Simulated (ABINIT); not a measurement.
Here is an ABINIT 10.8.3 (patched build) calculation.

File run.abi:

```
# Pseudopotentials
pp_dirpath "./"
pseudos "21_Sc_11_2.4_2.5_pbe_n_v1.0.psp8, 06_C_4_1.2_1.2_pbe_n_v1.0.psp8"

# Structure
acell 3*1.0 Angstrom
rprim
     3.3328371529     0.0000000000     0.0000000000
    -1.6664185764     2.8863216411     0.0000000000
     0.0000000000     0.0000000000     5.6498681600
ntypat 2
znucl 21 6
natom 3
typat 1 1 2
xcart
    -0.0000000001     1.9242144275     1.5957280281
     1.6664185766     0.9621072136     4.0541401319
     0.0000000000     0.0000000000     2.8249340800 Angstrom

# Plane-wave basis
ecut 979.609905 eV

# k points
kptopt 1
ngkpt 7 7 4
nshiftk 1
shiftk 0.0 0.0 0.0

# Exchange and correlation
ixc -497498
usekden 1
nc_xccc_gspace 1
boxcutmin 3.0

# Bands and occupations
nband 17
occopt 3
tsmear 0.05 eV

# SCF cycle
nstep 100
tolvrs 1.0e-9

# Output
iomode 3
prtwf 0
prtden 0
prteig 0
prtebands 0
enunit 2
```

Potentials or basis: SPMS NC PBE v1.0.

Command:

```sh
$ abinit run.abi > log 2>&1
```

(1) Predict the pressure.

(2) Estimate the largest force.

(3) Estimate the band gap on the k mesh.

## Answers

(1) -0.5 GPa.

(2) 0.008 eV/Å.

(3) none (metal or under the smearing width).

Caveat: a meta-GGA on potentials with a model core is unreliable; the potentials were made for another functional, which shifts forces and pressure.

Cost: the r2SCAN single point behind this (3 atoms in its input) took 11 min (wall time) on one thread of Arm Neoverse V1. The host was shared with other jobs, which can slow a run.
